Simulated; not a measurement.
(CH3)3N on a (001) slab of SnS2 (P-3m1 (No. 164)), 3 planes, outer planes S (top) and S (bottom), 1 a cell of 105.0 Å², relaxed and still whole (its atoms last):

```
CELL_PARAMETERS angstrom
11.00922 0.00000 0.00000
-5.50461 9.53427 0.00000
0.00000 0.00000 25.16819
ATOMIC_POSITIONS crystal
S 0.11111 0.22222 0.31786
S 0.11111 0.55556 0.31786
S 0.11111 0.88889 0.31786
S 0.44444 0.22222 0.31786
S 0.44444 0.55556 0.31786
S 0.44444 0.88889 0.31786
S 0.77778 0.22222 0.31786
S 0.77778 0.55556 0.31786
S 0.77778 0.88889 0.31786
Sn 0.99996 0.99995 0.37674
Sn 0.00019 0.33341 0.37669
Sn 0.99999 0.66683 0.37672
Sn 0.33296 0.99975 0.37682
Sn 0.33331 0.33322 0.37666
Sn 0.33330 0.66675 0.37668
Sn 0.66648 0.99985 0.37669
Sn 0.66631 0.33328 0.37660
Sn 0.66672 0.66670 0.37669
S 0.22196 0.11139 0.43576
S 0.22245 0.44449 0.43565
S 0.22183 0.77711 0.43580
S 0.55471 0.11092 0.43565
S 0.55564 0.44451 0.43569
S 0.55562 0.77792 0.43572
S 0.88915 0.11099 0.43556
S 0.88853 0.44481 0.43563
S 0.88859 0.77762 0.43577
C 0.83485 0.39893 0.59663
N 0.86460 0.28535 0.59004
C 0.00264 0.33200 0.56788
C 0.75478 0.16675 0.56174
H 0.83047 0.44600 0.55813
H 0.91676 0.48209 0.62119
H 0.73336 0.35967 0.61666
H 0.01338 0.37339 0.52681
H 0.02314 0.24416 0.56652
H 0.08328 0.41577 0.59260
H 0.74486 0.19264 0.51971
H 0.77694 0.07996 0.56107
H 0.65317 0.13093 0.58125
```

All numbers below come from DFT PBE+D3(BJ), scalar-relativistic, plane waves, PAW. Settings: cutoff 420 eV, Γ-centred mesh 2×2×1 on the computed 40-atom cell, Gaussian smearing of 0.05 eV; no spin polarisation. A dipole correction removes the field between periodic images along c.

It binds with 0.32 eV a molecule against the clean slab and the free molecule (no zero-point or thermal terms); its shortest contact is H–S 2.79 Å. Take first-order desorption with no barrier to adsorption, no reaction on the face and an assumed prefactor of 10^13 s⁻¹.

Question: How long does a molecule stay at 400 K?

Answer: τ = ν⁻¹·exp(E/k_BT) with k_BT = 0.0345 eV: E/k_BT = 9.3, so τ ≈ 1×10^-9 s. At about one hit a site a second (10⁻⁶ mbar) the coverage is near τ × 1 s⁻¹, so a layer needs roughly 9×10^2 mbar.

Question: Where does its peak lie in a desorption experiment heated at 5 K/s?

Answer: The peak obeys E/(k_B·T_p²) = (ν/β)·exp(−E/k_BT_p). Solving gives T_p ≈ 125 K (E/k_BT_p = 29.8). An error of 0.1 eV in E moves it by about 39 K, and larger molecules have larger prefactors, which lowers it.

Question: Is this physisorption or chemisorption?

Answer: The tightest contact, C–S 3.68 Å, is 2.03 times the sum of covalent radii, and deformation and lateral interaction add up to +0.02 eV; about 0.07 e cross the plane between them. This is physisorption.

The clean reference is an ideal cut relaxed in this small cell. Real faces with dangling bonds reconstruct or are passivated, and a lower clean face would weaken the binding, shorten τ and lower T_p.

Wall time of the runs, where recorded: PBE+D3(BJ) cell relaxation (3 atoms), 7 s on 2 threads; PBE+D3(BJ) single point (3 runs, 13 to 40 atoms), 4.5 to 31 s each on 4 threads; PBE+D3(BJ) relaxation (4 runs, 13 to 40 atoms), 13 s to 18 min each on 4 threads. They ran on various AMD EPYC, Arm Neoverse and Intel Xeon processors. Launch command of the longest: `dft run input.yaml --threads 4 --pin off --max-ram 10240MiB --backend cpu --events-out ev --progress --plain --runs-dir out`. The times give a sense of scale, and aren't a controlled comparison. The hosts were shared, so the times are rough. The program was a development build.
